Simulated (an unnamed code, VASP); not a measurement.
**WS2 in VASP and in the unnamed code**

```
W S
1.0
     1.58577    0.91555    6.00487
    -1.58577    0.91555    6.00487
     0.00000   -1.83109    6.00487
W S
1 2
Direct
  0.00430 0.00430 0.00430
  0.75736 0.75736 0.75736
  0.56964 0.56964 0.56964
```

Alike in both runs: task single point; functional PBE; k mesh 12 × 12 × 12; occupations gaussian, width 0.02 eV; no spin polarisation.

```csv
,VASP,unnamed code
version,VASP 6.6.1,unnamed code
potentials or method,"VASP PAW PBE potentials, release 64 (W_sv, S)","scalar-relativistic, plane waves, PAW"
plane-wave cutoff (eV),520,420
valence electrons in the cell,26,26
```

VASP gave:

* gap on the k mesh at the Fermi level (eV): 0.53
* least direct gap on the mesh (eV): 1.78
* pressure (GPa): -6.2
* largest component of the traceless stress (GPa): 7.72
* rms of the force components (eV/Å): 1.563

Question: Which values does the unnamed code return?

Answer: gap on the k mesh at the Fermi level (eV): 0.51; least direct gap on the mesh (eV): 1.77; pressure (GPa): -6.2; largest component of the traceless stress (GPa): 7.74; rms of the force components (eV/Å): 1.562.

Atom by atom the forces differ by 0.002 eV/Å (rms over components). The functional is the same, so the differences come from potentials, cutoffs and numerics.

Caveats: spin-orbit coupling is left out, which moves the levels of the heavy elements; forces of over 1 eV/Å show positions far from the minimum, so gaps and moduli don't describe the material at rest. A k mesh can miss the band edges.

Time and hardware:

|  | VASP | unnamed code |
| --- | --- | --- |
| wall time | not given | 32 s |
| run on | 1 core | 1 thread |
| processor | Intel Xeon Platinum 8488C (Sapphire Rapids) | not recorded |
| launch command | `mpirun -np 1 vasp_std > vasp.out` | `dft run input.yaml --threads 1 --pin off --max-ram 1331MiB --backend cpu --events-out ev --progress --plain --runs-dir out` |

Each run was timed once on a shared host, so it is rough. A time includes anything else that the run computed. The unnamed code was a development build.
